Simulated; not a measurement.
LaBr2: relaxation

Launch command:

```bash
dft run input.yaml --threads 2 --pin off --max-ram 2560MiB --backend cpu --events-out ev --progress --plain --runs-dir out
```

input.yaml:

```yaml
crystal:
  lattice:
    - [2.056224, 3.561479, 0.0]
    - [-2.056224, 3.561479, 0.0]
    - [0.0, 0.0, 13.946281]
  atoms:
    - { symbol: La, position: [0.0, 0.0, 0.25] }
    - { symbol: La, position: [0.0, 0.0, 0.75] }
    - { symbol: Br, position: [0.3333, 0.3334, 0.3907] }
    - { symbol: Br, position: [0.6666, 0.6667, 0.8907] }
    - { symbol: Br, position: [0.3333, 0.3334, 0.1093] }
    - { symbol: Br, position: [0.6667, 0.6667, 0.6093] }
  symmetry: { tolerance: 0.0003 }
kpoints:
  mp_grid: { grid: [9, 9, 3], shift: [0, 0, 0] }
magnetization:
  spin_polarized: false
scf:
  occupations: { method: fermi_dirac }
  lower_state_search: "off"
hamiltonian:
  pseudopotentials: { kind: paw }
  xc: pbe
basis:
  ecutwfc: 420
  fft_grid_basis: typed
relax:
  max_steps: 80
  cell: { p_target: 0.0 }
output:
  forces: true
  stress: true
  eigenvalues: true
  bader: true
  populations: true
  elf: true
  write_potential: true
  volumetric_format: npy
  dos:
    e_range: [-12, 8]
    de: 0.05
    projected: { site_lists: { Br: [Br], La: [La] } }
  write_density: true
checkpoint:
  read: saved_state
```

Origin of the cell: a database entry, scaled a little.

The smearing width isn't typed, so it takes its default of 0.1 eV.

The saved state is a converged single point of the same cell.

Steps («new basis» is an SCF on plane waves selected anew at the same cell):

| step | ΔF (meV/atom) | max force component (eV/Å) | P (GPa) | volume (Å³) | SCF iterations | step was |
| --- | --- | --- | --- | --- | --- | --- |
| 1 | 0.0 | 0.311 | -0.05 | 204.26 | 6 | accepted |
| 2 | -9.9 | 0.020 | 0.43 | 210.61 | 7 | accepted |
| 3 | -13.1 | 0.007 | 0.13 | 215.90 | 7 | accepted |
| 4 | -15.7 | 0.003 | 0.07 | 222.54 | 8 | accepted |
| 5 | -16.2 | 0.004 | 0.05 | 226.80 | 8 | accepted |
| 6 | -16.3 | 0.006 | -0.02 | 229.02 | 8 | accepted |
| 7 | -16.3 | 0.001 | 0.00 | 229.66 | 9 | accepted |
| 8 | -16.6 | 0.001 | 0.02 | 229.66 | 7 | new basis |

Step 1, with forces in eV/Å:

```xyz
6
Lattice="2.056 3.561 0.000 -2.056 3.561 0.000 0.000 0.000 13.946" Properties=species:S:1:pos:R:3:forces:R:3 pbc="T T T" step=1
La    0.000    0.000    3.487    0.000    0.000    0.000
La    0.000    0.000   10.460    0.000    0.000    0.000
Br    0.000    2.374    5.449    0.000    0.000   -0.311
Br    0.000    4.749   12.422    0.000    0.000   -0.311
Br    0.000    2.374    1.524    0.000    0.000    0.311
Br    0.000    4.749    8.497    0.000    0.000    0.311
```

Step 2, with forces in eV/Å:

```xyz
6
Lattice="2.085 3.611 0.000 -2.085 3.611 0.000 0.000 0.000 13.992" Properties=species:S:1:pos:R:3:forces:R:3 pbc="T T T" step=2
La    0.000    0.000    3.498    0.000    0.000    0.000
La    0.000    0.000   10.494    0.000    0.000    0.000
Br    0.000    2.407    5.376    0.000    0.000    0.020
Br    0.000    4.814   12.372    0.000    0.000    0.020
Br    0.000    2.407    1.620    0.000    0.000   -0.020
Br    0.000    4.814    8.615    0.000    0.000   -0.020
```

Step 3, with forces in eV/Å:

```xyz
6
Lattice="2.086 3.613 0.000 -2.086 3.613 0.000 0.000 0.000 14.325" Properties=species:S:1:pos:R:3:forces:R:3 pbc="T T T" step=3
La    0.000    0.000    3.581    0.000    0.000    0.000
La    0.000    0.000   10.744    0.000    0.000    0.000
Br    0.000    2.409    5.469    0.000    0.000   -0.007
Br    0.000    4.817   12.632    0.000    0.000   -0.007
Br    0.000    2.409    1.693    0.000    0.000    0.007
Br    0.000    4.817    8.856    0.000    0.000    0.007
```

Step 8, with forces in eV/Å:

```xyz
6
Lattice="2.079 3.601 0.000 -2.079 3.601 0.000 0.000 0.000 15.336" Properties=species:S:1:pos:R:3:forces:R:3 pbc="T T T" step=8
La    0.000    0.000    3.834    0.000    0.000    0.000
La    0.000    0.000   11.502    0.000    0.000    0.000
Br    0.000    2.401    5.734    0.000    0.000    0.001
Br    0.000    4.802   13.402    0.000    0.000    0.001
Br    0.000    2.401    1.934    0.000    0.000   -0.001
Br    0.000    4.802    9.602    0.000    0.000   -0.001
```

| Quantity | Value |
| --- | --- |
| Free energy lowered by | 16.6 meV/atom |
| Volume change | 12.43 % |
| Final pressure | 0.02 GPa |
| Relaxation steps listed | 8 |
| Formation energy (elements under the same functional, gases as molecules, uncorrected) | -1.756 eV/atom |

Caveats: no dispersion correction, so spacings can come out too large where layers or molecules are weakly bound; no spin-orbit coupling, though heavy elements are present; the relaxation held the start's symmetry, so the end may be a saddle point.

Time: 70 s on 2 threads of Arm Neoverse V1, with other jobs on the host, peak memory 0.58 GiB, from a saved density.
